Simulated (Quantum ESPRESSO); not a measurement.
**NbW under changes of volume**

One of the cells (16.911 Å³/atom); the others are scaled copies at fixed shape and fractional positions:

```
W Nb
1.0
     1.61743   -2.27363    0.00000
     1.61743    2.27363    0.00000
     0.00000    0.00000    4.59849
W Nb
1 1
Cartesian
  1.6174 0.0000 2.2992
  0.0000 0.0000 0.0000
```

The cell comes from a database or a generator and needn't be the stable form of this composition.

- Program: Quantum ESPRESSO 7.5
- Functional: r2SCAN
- Potentials or basis: SG15 PBE 1.2
- Cutoff: 1020 eV
- Density cutoff: 4082 eV
- k mesh: 6 × 6 × 3
- Occupations: fermi-dirac, width 0.05 eV
- Spin: no spin polarisation

```csv
volume (Å³/atom),energy over the lowest point (meV/atom),pressure (GPa)
15.896,11.62,7.9
16.234,0.31,2.4
16.572,0.00,-2.6
16.911,?,?
17.249,28.87,-11.1
17.587,55.88,-14.7
17.925,90.04,-18.0
```

What does the run at 16.911 Å³/atom give?

Energy over the lowest point 9.88 meV/atom; pressure -7.1 GPa.

Worked out: A Birch-Murnaghan fit of order 3 (a polynomial in V^(-2/3)) to the other rows has its minimum at 16.41 Å³/atom with B0 = V·E''(V) = 244 GPa and B' = 4.3 at fixed shape and positions, which overstates the stiffness. It gives 9.97 meV/atom at 16.911 Å³/atom, against the run's 9.88, and -dE/dV = -6.9 GPa, against -7.1.

Energies are extrapolated to zero smearing.

Caveats: all runs use coarse meshes; the potentials were made for another functional, which shifts forces and pressure.

Run times: 7 timed runs behind this (r2SCAN single point; inputs of 2 atoms) took 1.9 to 2.6 min of wall time each (median 2.3 min), on 2 MPI ranks of Intel Xeon Platinum 8488C (Sapphire Rapids). Launch command: `OMP_NUM_THREADS=1 mpirun -n 2 pw.x -nk 2 -in pw.in > pw.out`. The hosts were shared with other jobs.
